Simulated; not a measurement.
# Debugging a calculation of Hf3N2

The input below was meant for crystalline Hf3N2, with r2SCAN, plane waves and PAW. Its settings were carried over from an input for a code that works in rydberg.

```yaml
crystal:
  lattice:
    - [1.5994260774, 0.9234290764, 7.7548432223]
    - [-1.5994260774, 0.9234290764, 7.7548432223]
    - [0.0, -1.8468581527, 7.7548432223]
  atoms:
    - { symbol: Hf, position: [0.77941866, 0.77941866, 0.77941866] }
    - { symbol: Hf, position: [0.22058134, 0.22058134, 0.22058134] }
    - { symbol: Hf, position: [0.0, 0.0, 0.0] }
    - { symbol: "N", position: [0.61191553, 0.61191553, 0.61191553] }
    - { symbol: "N", position: [0.38808447, 0.38808447, 0.38808447] }
basis:
  ecutwfc: 60
kpoints:
  mp_grid: { grid: [12, 12, 12] }
hamiltonian:
  xc: r2scan
scf:
  occupations: { method: gaussian, width: 0.1 }
  max_iter: 80
output:
  forces: true
  stress: true
  eigenvalues: true
```

Command:

```bash
dft run input.yaml --threads 1 --pin off --max-ram 2560MiB --backend cpu --events-out ev --progress --plain --runs-dir out
```

From the log (HF is the Harris–Foulkes energy, dr2 the density residual in eV):

```text
Pseudopotential: Hf, paw, valence charge 26, recommended cutoff 500 eV (meta_gga)
Pseudopotential: N, paw, valence charge 5, recommended cutoff 500 eV (meta_gga)
Crystal: 5 atoms, lattice volume = 68.721 Å³
Basis set: ecut = 60 eV, 63 PW (Γ), FFT grids on a1−a3, a2−a3, a3, exchange–correlation on 60×60×96 points (64 copies of the dense FFT grid, shifted against one another)
Bands: 53, of which v1, the nominal top of the filled ones, is band 44 counted from 1 (43 counted from 0)
Symmetry: 12 space group operations
Space group: R-3m (ITA 166), of the structure as read, at distance tolerance 4.1e-5 Å
k-points: 189 of 1728
PAW frozen core: Hf, regenerated for the run's functional (the file was generated under x = pbe(κ = 0.804, μ = 0.2195), c = pbe(β = 0.0667))
PAW frozen core: N, regenerated for the run's functional (the file was generated under x = pbe(κ = 0.804, μ = 0.2195), c = pbe(β = 0.0667))
Initial density: superposition of atomic densities, corrected by the library's trained network
SCF iter   1: HF=-46557.511122 eV  Δρ=2.74e0  dr2=4.47e3  dr2_τ=6.52e1
SCF iter   2: HF=-41566.197002 eV  Δρ=6.10e-1  dr2=3.83e2  dr2_τ=2.99e5
SCF iter   3: HF=-41272.539106 eV  Δρ=1.40e-1  dr2=1.87e1  dr2_τ=4.39e-1
SCF iter   4: HF=-41260.343359 eV  Δρ=2.83e-2  dr2=1.07e0  dr2_τ=2.81e-2
   ...
SCF iter   7: HF=-41259.989263 eV  Δρ=1.22e-4  dr2=2.14e-5  dr2_τ=1.45e-6
SCF iter   8: HF=-41259.989256 eV  Δρ=2.11e-5  dr2=1.85e-6  dr2_τ=1.45e-8
SCF iter   9: F=-41259.989255 eV  HF=-41259.989255 eV  Δρ=2.72e-6  dr2=1.01e-8  dr2_τ=3.00e-10
SCF 1 converged in 9 iterations: F = -41259.989255 eV  dr2 = 1.01e-8
SCF converged after 9 iterations
Free energy (F): -41259.989255 eV
E sigma→0 (E₀):  -41259.981522 eV
Entropy (-TS):   -0.015467 eV (-3.093 meV/atom)
Fermi energy:    28.820427 eV
--- Forces (eV/Å), atoms counted from 1 ---
  atom   1  Hf    -0.00000000    -0.00000000   -10.79945567
  atom   2  Hf    -0.00000000     0.00000000    10.79945567
  atom   3  Hf    -0.00000000    -0.00000000    -0.00000000
  atom   4  N     -0.00000000    -0.00000000    -0.06868005
  atom   5  N      0.00000000     0.00000000     0.06868005
--- Stress (GPa, compression-positive) ---
   -23922.714347       0.000000      -0.000000
        0.000000  -23922.714347      -0.000000
       -0.000000      -0.000000  -23972.605422
  P = ⅓ Tr σ = -23939.3447 GPa (-239393.447 kbar)
```

Problem. The run finished without an error. What is wrong all the same?

Solution. The fault is a cutoff meant in rydberg typed as eV. A bare number is read in eV; 1 Ry is 13.606 eV. The cure is a cutoff in eV, here the recommended one.

The change to the input (which also takes the iteration limit of the reference run):

```diff
 basis:
-  ecutwfc: 60
+  ecutwfc: 500
 scf:
-  max_iter: 80
```

With the mended input the run converges and gives a pressure of 1.99 GPa, a largest force of 0.131 eV/Å, no gap. The faulty run's energy lay 1343 eV per atom higher.

The mended run took 65 s on 1 thread of Oxide Virtual Turin-like Processor (Zen 5), with other jobs on the host, peak memory 0.96 GiB.